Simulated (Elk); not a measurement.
# Ga: the change of interstitial charge with volume per atom

All results are calculated (Elk 11.2.3 patched). All-electron APW+lo DFT of a crystal at fixed atoms; charges and moments inside the muffin-tin spheres and between them, moments signed along the start.

Cell of the first row (space group P2_1/m, No. 11):
```
CELL_PARAMETERS angstrom
2.72170 0.00000 0.00000
0.00000 3.21460 0.00000
-1.31600 0.00000 3.90880
ATOMIC_POSITIONS crystal
Ga 0.86540 0.25000 0.22983
Ga 0.13460 0.75000 0.77017
```

Settings of every row: method all-electron APW+lo; functional PBE; relativity scalar; k mesh 11x9x7; filling fermi-dirac; smearing width 0.0272 eV; radius times cutoff 8; density cutoff 16 1/bohr; wave l max 10; potential l max 7; inner l max 3; radial mesh scale 2; empty states per atom 8; radial step 4; loop limit 120; point nuclei yes; added local orbitals none.

Atom:
```csv
element,start moment (sign of the seed field),sphere radius (Å)
Ga,0,1.2489
Ga,0,1.2489
```

Limits: the cell comes from a prototype or a list of computed structures and needn't be the stable phase.

```csv
row,volume per atom (Å³),interstitial charge (electrons)
1,17.1,2.7811
2,17.281,2.8008
3,17.463,2.8199
4,17.827,2.8565
5,18.009,2.8740
6,18.191,2.8909
7,18.373,2.9073
8,18.555,2.9231
9,18.919,?
10,19.101,2.9676
11,19.283,2.9814
```

Question: what interstitial charge should row 9 give?

Worked fit of interstitial charge. Take t = volume per atom − 18, in Å³. The shown rows have t = -0.9, -0.719, -0.537, -0.173, 0.009, 0.191, 0.373, 0.555, 1.101, 1.283. Least squares give interstitial charge = 2.8731 + 0.094794 × t − 0.008126 × t² electrons; a straight line predicts inner rows, each left out in turn, worse (root mean square 0.0036 against 6.8e-05 electrons). The rows lie off it by -0.0001, 0.0001, 0.0000, 0.0000, 0.0000, 0.0000, 0.0000, -0.0001, 0.0000, 0.0001. The withheld row has t = 0.919, so the fit gives 2.8731 + 0.094794 × (0.919) − 0.008126 × (0.919)² = 2.9534 electrons.

The calculation gave 2.9533 electrons. The fit lies 0.0001 electrons (0.05 % of the column's range) above it, one unit of the last digit.

Time and hardware: 11 timed runs behind this (inputs of 2 atoms) took 86 s to 2.3 min of wall time each (median 2.2 min), on one thread of Arm Neoverse N1 (where recorded). Launch command of the longest: `OMP_NUM_THREADS=1 elk`. Some hosts were shared with other jobs, which can slow a run.
